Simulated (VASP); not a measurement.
## ZrSeS: equation of state with PBEsol

ZrSeS:

```
Zr Se S
1.0
     3.75002    0.00000    0.00000
    -1.87501    3.24762    0.00000
     0.00000    0.00000    6.23482
Zr Se S
1 1 1
Direct
  0.00000 0.00000 0.01251
  0.66667 0.33333 0.75338
  0.33333 0.66667 0.23411
```

The cell comes from a database or a generator and needn't be the stable form of this composition.

```yaml
Program: VASP 6.6.1
Task: equation of state
Functional: PBEsol
Potentials_or_basis: VASP PAW PBE potentials, release 64 (Zr_sv, Se, S)
Cutoff: 520 eV
k_mesh: 8 × 8 × 5
Occupations: fermi-dirac, width 0.05 eV
Spin: no spin polarisation
Ladder: free
Further_INCAR_settings: ALGO = Normal; EDIFF = 1e-07; NBANDS = 19
```

```json
{
 "Equilibrium volume": "24.60 Å³/atom",
 "Bulk modulus at fixed shape and positions": "86 GPa",
 "Pressure derivative of the bulk modulus": "4.1"
}
```

Energy against volume, from the lowest point:
```
volume (Å³/atom)  energy (meV/atom)
          23.792               7.14
          24.298               0.59
          24.804               0.00
          25.311               4.78
          25.817              14.41
          26.323              28.39
          26.829              46.30
```

All runs of the series together: 6.7 min on 1 thread of Intel(R) Xeon(R) Platinum 8488C (Sapphire Rapids), with other jobs on the host.

Caveat: the cell was scaled at fixed shape and fractional positions, which overstates the stiffness of a crystal with free parameters, most of all of layers and chains; the PAW data sets were made with another functional, which shifts forces and pressure a little; this functional lacks dispersion, which binds the layers, so the pressure and a relaxed spacing across them are unreliable.
